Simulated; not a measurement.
# LiCrO2: frozen-core PAW against all-electron methods

```xyz
4
Lattice="1.4505 0.8374 4.8104 -1.4505 0.8374 4.8104 0.0000 -1.6749 4.8104" Properties=species:S:1:pos:R:3 pbc="T T T"
Li    0.0000    0.0000    0.0000
Cr    0.0000    0.0000    7.2156
O     0.0000    0.0000    3.4866
O     0.0000    0.0000   10.9446
```

Atom numbers follow the list: Li1, Cr2, O3, O4.

The geometry is COD entry 1532839, unchecked; take it as a test cell.

Semilocal functionals without U often leave such compounds metallic or with too small a gap, and the real magnetic order may differ.

The magnetic state is the one reached from the start moments; no search over orders was made, so it needn't be the ground state.

Methods: DFT, PBE, PAW with the program's default frozen-core files, scalar-relativistic; DFT, PBE, all-electron LAPW, scalar-relativistic.

For PAW: a Γ-centred 16×16×16 k mesh, Fermi–Dirac smearing of 0.05 eV, cutoff 420 eV, spin-polarised from start moments Cr2 3 μB. LAPW targets a basis error of 1 meV/atom. The runs share mesh, smearing and spin set-up. Plane-wave (PAW) pressures include the program's estimate of the Pulay term.

Stress and pressure are positive in compression.

Levels count from the top of the valence band.

| quantity | PAW | LAPW |
| --- | --- | --- |
| pressure (GPa) | 5.06 | 5.02 |
| stress xx (GPa) | 6.73 | 6.69 |
| stress zz (GPa) | 1.73 | 1.68 |
| force on O3, z (eV/Å) | 0.118 | 0.120 |
| band gap (eV) | 0.993 | 1.012 |
| moment of the cell (μB) | 3.000 | 3.000 |
| highest filled spin-up level at H2 (eV) | -0.235 | -0.234 |
| lowest empty spin-up level at H2 (eV) | 2.374 | 2.407 |
| highest filled spin-up level at Γ (eV) | -0.344 | -0.345 |
| lowest empty spin-up level at Γ (eV) | 2.589 | 2.617 |
| highest filled spin-up level at S2 (eV) | -0.235 | -0.234 |
| lowest empty spin-up level at S2 (eV) | 2.368 | 2.401 |

PAW's pressure differs from the LAPW value by +0.04 GPa.

Of two timed runs behind this (inputs of 4 atoms), the shorter took 1.7 min of wall time and the longer 11 min, on one thread (processor not recorded). The program was a development build.
